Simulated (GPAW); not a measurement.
# CdO2 (P-3m1) in GPAW: equation of state

Aim: energy against volume of CdO2 in PBE, for its equilibrium volume and stiffness.

Everything below comes from runs of GPAW 26.7.0. Logs are shortened: lines on timing, memory, paths and dates and some standing lists are left out, and cuts for length are marked. The log counts tension as positive stress, the text compression.

### 1 The crystal as given

The structure is trigonal, space group P-3m1 (No. 164). The conventional cell has a = 3.476 Å, b = 3.476 Å, c = 4.148 Å, α = 90.00°, β = 90.00°, γ = 120.00°. Cd (site symmetry -3m) is surrounded by 6 O at 2.25 Å. O (site symmetry 3m) has 3 Cd at 2.25 Å as nearest neighbours.

The cell comes from a database or a generator and needn't be the stable form of this composition.

### 2 Equation of state, PBE

run.py reads:

```python
from ase import Atoms
from ase.eos import EquationOfState
from ase.io import Trajectory
from ase.units import GPa
from gpaw import GPAW, PW

atoms = Atoms(['Cd', 'O', 'O'],
              cell=[[3.4762295762, 0.0, 0.0],
                    [-1.7381147881, 3.0105031223, 0.0],
                    [0.0, 0.0, 4.148076]],
              scaled_positions=[[0.0, 0.0, 0.0],
                                [0.3333333333, 0.6666666667, 0.244219],
                                [0.6666666667, 0.3333333333, 0.755781]],
              pbc=True)

traj = Trajectory('eos.traj', 'w')
volumes, energies = [], []
for x in [0.94, 0.96, 0.98, 1.0, 1.02, 1.04, 1.06]:
    a = atoms.copy()
    a.set_cell(atoms.cell * x**(1 / 3), scale_atoms=True)
    calc = GPAW(mode=PW(800),
                xc='PBE',
                kpts={'size': (9, 9, 7), 'gamma': True},
                occupations={'name': 'fermi-dirac', 'width': 0.05},
                nbands=22,
                convergence={'density': 1e-05, 'energy': 1e-05},
                maxiter=150,
                txt=f'eos-{x:.2f}.txt')
    a.calc = calc
    energies.append(a.get_potential_energy(force_consistent=True))
    volumes.append(a.get_volume())
    p = -a.get_stress()[:3].mean() / GPa
    calc.write(f'eos-{x:.2f}.gpw')
    traj.write(a)
    print(f'{x:.2f} {volumes[-1]:10.4f} A^3 {energies[-1]:14.6f} eV {p:9.3f} GPa', flush=True)

v0, e0, B = EquationOfState(volumes, energies, eos='birchmurnaghan').fit()
print(f'V0 = {v0:.4f} A^3, E0 = {e0:.6f} eV, B0 = {B / GPa:.2f} GPa')
```

Potentials or basis: GPAW PAW data sets (gpaw-data 1.2.1), pw.

Started as:

```
> OMP_NUM_THREADS=1 python run.py
```

Standard output:

```text
__  _  _
 | _ |_)|_||  |
 |__||  | ||/\| - 26.7.0

Input parameters:
  mode=PW(ecut=800.0),
  convergence={'density': 1e-05, 'energy': 1e-05},
  kpts=MonkhorstPack(size=(9, 9, 7), gamma=True),
  maxiter=150,
  nbands=22,
  occupations=Occupations(name='fermi-dirac', width=0.05),
  xc=XC(name='PBE')

Diagonalizing LCAO Hamiltonian
Converting LCAO to pw mode

            O

         O

       Cd

Atoms  # Å, Bohr magnetons
|   | symbol |         x |        y |        z |    initial magnetic moments |
|---|--------|-----------|----------|----------|-----------------------------|
| 0 |     Cd |  0.000000 | 0.000000 | 0.000000 | ( 0.0000,  0.0000,  0.0000) |
| 1 |      O | -0.000000 | 1.966031 | 0.992359 | ( 0.0000,  0.0000,  0.0000) |
| 2 |      O |  1.702633 | 0.983016 | 3.071039 | ( 0.0000,  0.0000,  0.0000) |

Unit cell  # Å
| periodic |         x |        y |        z |  lengths |     angles |
|----------|-----------|----------|----------|----------|------------|
|      yes |  3.405266 | 0.000000 | 0.000000 | 3.405266 |  90.000000 |
|      yes | -1.702633 | 2.949047 | 0.000000 | 3.405266 |  90.000000 |
|      yes |  0.000000 | 0.000000 | 4.063398 | 4.063398 | 120.000000 |

Number of symmetries: 12
Symmetry operations  # r_c * U_cc + t_c -> r_c
|    | kind |            matrix            |
|----|------|------------------------------|
|  0 |  σ   |  1, 1, 0,  0,-1, 0,  0, 0, 1 |
|  1 |  S6  |  1, 1, 0, -1, 0, 0,  0, 0,-1 |
|  2 |  E   |  1, 0, 0,  0, 1, 0,  0, 0, 1 |
|  3 |  C2  |  1, 0, 0, -1,-1, 0,  0, 0,-1 |
|  4 |  C2  |  0, 1, 0,  1, 0, 0,  0, 0,-1 |
|  5 |  C3  |  0, 1, 0, -1,-1, 0,  0, 0, 1 |
|  6 |  S6  |  0,-1, 0,  1, 1, 0,  0, 0,-1 |
|  7 |  σ   |  0,-1, 0, -1, 0, 0,  0, 0, 1 |
|  8 |  σ   | -1, 0, 0,  1, 1, 0,  0, 0, 1 |
|  9 |  i   | -1, 0, 0,  0,-1, 0,  0, 0,-1 |
| 10 |  C3  | -1,-1, 0,  1, 0, 0,  0, 0, 1 |
| 11 |  C2  | -1,-1, 0,  0, 1, 0,  0, 0,-1 |

BZ-sampling:
  Number of BZ points: 567
  Number of IBZ points: 69

  Monkhorst-Pack size: [9, 9, 7]
  Monkhorst-Pack shift: [0, 0, 0]

K-points  # in reciprocal-cell coordinates
|     |                                coordinates |     weight |
|-----|--------------------------------------------|------------|
|   0 | (  0.00000000,   0.00000000,   0.00000000) | 0.00176367 |
|   1 | (  0.00000000,   0.00000000,   0.14285714) | 0.00352734 |
|   2 | (  0.00000000,   0.00000000,   0.28571429) | 0.00352734 |
|   3 | (  0.00000000,   0.00000000,   0.42857143) | 0.00352734 |
|   4 | (  0.11111111,   0.00000000,  -0.42857143) | 0.01058201 |
|   5 | (  0.11111111,   0.00000000,  -0.28571429) | 0.01058201 |
|   6 | (  0.11111111,   0.00000000,  -0.14285714) | 0.01058201 |
|   7 | (  0.11111111,   0.00000000,   0.00000000) | 0.01058201 |
|   8 | (  0.11111111,   0.00000000,   0.14285714) | 0.01058201 |
|   9 | (  0.11111111,   0.00000000,   0.28571429) | 0.01058201 |
| ... |                                            |            |
|  68 | (  0.44444444,   0.44444444,   0.42857143) | 0.02116402 |

Plane wave coefficients: 2114
Cutoff: 800.0 eV

Spin-components: 1 (collinear spins)
Bands:           22
Projectors:      16
Spin-degeneracy: 2
Datatype:        complex128

Parallelization:
  kpt:    1
  domain: 1
  band:   1

Density:
  Valence electrons: 24.0
  Components: 1
  Grid points: [24 24 27]
  Charge: 0.0  # |e|

Potential:
  Grid points: [24 24 27]

species:
  Cd:
    name:    Cadmium
    Z:       48.0
    valence: 12
    core:    36
    charge:  0.0  # [|e|]
    compensation charges:
      type: gauss
      rc: 0.38  # [Å]
      lmax: 2
    cutoffs:
      filter: 2.12  # [Å]
      core: 2.62  # [Å]
    projectors
    | kind |    occ | energy [eV] | rcut [Å] |
    |------|--------|-------------|----------|
    |   5s |  2.000 |      -5.655 |    1.191 |
    |   5p |  0.000 |      -1.186 |    1.228 |
    |   4d | 10.000 |     -11.739 |    1.164 |
    |    s |        |      21.556 |    1.191 |
    |    p |        |      26.026 |    1.228 |
    |    d |        |      15.473 |    1.164 |

    Using partial waves for Cd as LCAO basis

  O:
    name:    Oxygen
    Z:       8.0
    valence: 6
    core:    2
    charge:  0.0  # [|e|]
    compensation charges:
      type: gauss
      rc: 0.21  # [Å]
      lmax: 2
    cutoffs:
      filter: 1.17  # [Å]
      core: 0.83  # [Å]
    projectors
    | kind |    occ | energy [eV] | rcut [Å] |
    |------|--------|-------------|----------|
    |   2s |  2.000 |     -23.961 |    0.688 |
    |   2p |  4.000 |      -9.029 |    0.598 |
    |    s |        |       3.251 |    0.688 |
    |    p |        |      18.182 |    0.598 |
    |    d |        |       0.000 |    0.619 |

    Using partial waves for O as LCAO basis

Reference energy: -156254.822939  # eV

eigensolver:
  PPCG
  Converge bands: occupied
  niter=2

density mixing:
  MSR1-Mixer
  Pratt-step length: 0.05
  Maximum mixing coefficient: 0.75
  Old densities: 10
  SVD Regularization: 0.005
  Good broyden scale: 1.0
  Trust region scale: 1.0
  Backstep threshold: 4.0
  History deletion threshold: 6.0
  Fourier metric: weight=20.0, sigma=0.015

occupation numbers:
  Fermi-Dirac:
    width: 0.0500  # eV

poisson solver:
  ecut: 6400.0  # eV

xc functional:
  name: PBE with 2 nearest neighbor stencil

convergence criteria:
- Maximum integral of absolute [dens]ity change: 1e-05 electrons / valence electron
- Maximum [total energy] change in last 3 cyles: 1e-05 eV / valence electron
- Maximum integral of absolute [eigenst]ate change: 4e-08 eV^2 / valence electron
maximum number of iterations: 150

SCF iterations
|iter     | |      energy | eigst |  dens |
|---------|-|-------------|-------|-------|
|iter:   1| |  -13.167074 | -0.36 |       |
|iter:   2| |  -12.374311 | -2.08 | -0.94 |
|iter:   3| |  -11.181744 | -1.51 | -1.03 |
|iter:   4| |  -11.138868 | -3.07 | -1.47 |
|iter:   5| |  -11.133685 | -3.27 | -1.68 |
|iter:   6| |  -11.133586 | -4.26 | -2.33 |
|iter:   7| |  -11.133637c| -5.81 | -3.05 |
|iter:   8| |  -11.133647c| -6.68 | -3.49 |
|iter:   9| |  -11.133649c| -7.72c| -4.19 |
|iter:  10| |  -11.133649c| -8.05c| -4.89 |
|iter:  11| |  -11.133649c| -8.59c| -5.37c|

Converged in 11 steps
Energy contributions relative to reference atoms: (reference = -156254.822939)

Energy contributions:
  Kinetic:          20.051725
  Coulomb:         -19.071750
  Zero:              0.454187
  External:          0.000000
  Xc:              -12.549398
  Entropy:          -0.036825
  Spinorbit:         0.000000
  ----------------------------
  Free energy:     -11.152061
  Extrapolated:    -11.133649

dipole moment: (-5.592596, -9.686661, -13.346941)  # |e|*Ang

Fermi level: 3.013
Eigenvalues  # (at kpt = [0.000, 0.000, 0.000])
| band index |      eig [eV] | occ [0-2] |
|------------|---------------|-----------|
|          0 |       -14.512 |     2.000 |
|        ... |               |           |
|          5 |        -3.398 |     2.000 |
|          6 |        -3.398 |     2.000 |
|          7 |         0.731 |     2.000 |
|          8 |         1.907 |     2.000 |
|          9 |         1.907 |     2.000 |
|         10 |         2.981 |     1.308 |
[... 9 lines left out ...]
|         20 |        23.284 |     0.000 |
|         21 |        23.284 |     0.000 |

No gap
No difference between direct/indirect transitions

Stress tensor  # eV/Ang^3
|        x |        y |        z |
|----------|----------|----------|
| 0.002679 | 0.000000 | 0.000000 |
| 0.000000 | 0.002679 | 0.000000 |
| 0.000000 | 0.000000 | 0.016159 |

# Writing to eos-0.94.gpw (mode='')
```

Wall time 9.4 min (1 thread of Intel Xeon at 2.70GHz, shared host); peak memory 0.39 GiB.

Results:

| Item | Value |
| --- | --- |
| Equilibrium volume | 13.46 Å³/atom (rough: see the caveat) |
| Bulk modulus at fixed shape and positions | 101 GPa (rough) |

Energy against volume, from the lowest point:
| volume (Å³/atom) | energy (meV/atom) |
| --- | --- |
| 13.602 | 0.00 |
| 13.891 | 3.56 |
| 14.181 | 10.34 |
| 14.470 | 19.93 |
| 14.760 | 31.96 |
| 15.049 | 46.12 |
| 15.338 | 62.15 |

Caveat: the minimum lies near or beyond the end of the volumes run; the cell was scaled at fixed shape and fractional positions, which overstates the stiffness of a crystal with free parameters, most of all of layers and chains.
